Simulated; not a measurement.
The system is Sb2Au.

```
Au Sb
1.0
     0.00000    3.32800    3.32800
     3.32800    0.00000    3.32800
     3.32800    3.32800    0.00000
Au Sb
1 2
Cartesian
  0.0000 0.0000 0.0000
  4.9920 4.9920 4.9920
  1.6640 1.6640 1.6640
```

Base run:

| Quantity | Value |
| --- | --- |
| Program | unnamed code |
| Functional | LDA |
| Potentials or basis | built-in PAW |
| Cutoff | 420 eV (not typed: the program's choice for these potentials) |
| k mesh | 7 × 7 × 7 |
| Occupations | gaussian, width 0.05 eV |
| Spin | no spin polarisation |

Its results: band gap on the k mesh none (metal or under the smearing width); pressure 3.0 GPa.

The run is repeated on the same cell with these changes: functional from LDA to PBE; occupations from gaussian, width 0.05 eV to gaussian, width 0.1 eV. What comes out?

Band gap on the k mesh none (metal or under the smearing width); pressure 9.3 GPa.

Caveats: the PAW data sets come from PBE, with cores solved anew for the run's functional, which leaves a small shift of forces and pressure (some runs).

Wall time of the runs with 3 atoms in the input: PBE single point, 1.5 s; LDA single point, 1.5 s. They ran on 2 threads of Arm Neoverse V1. This isn't a like-for-like benchmark. The hosts were shared, and the program was a development build.
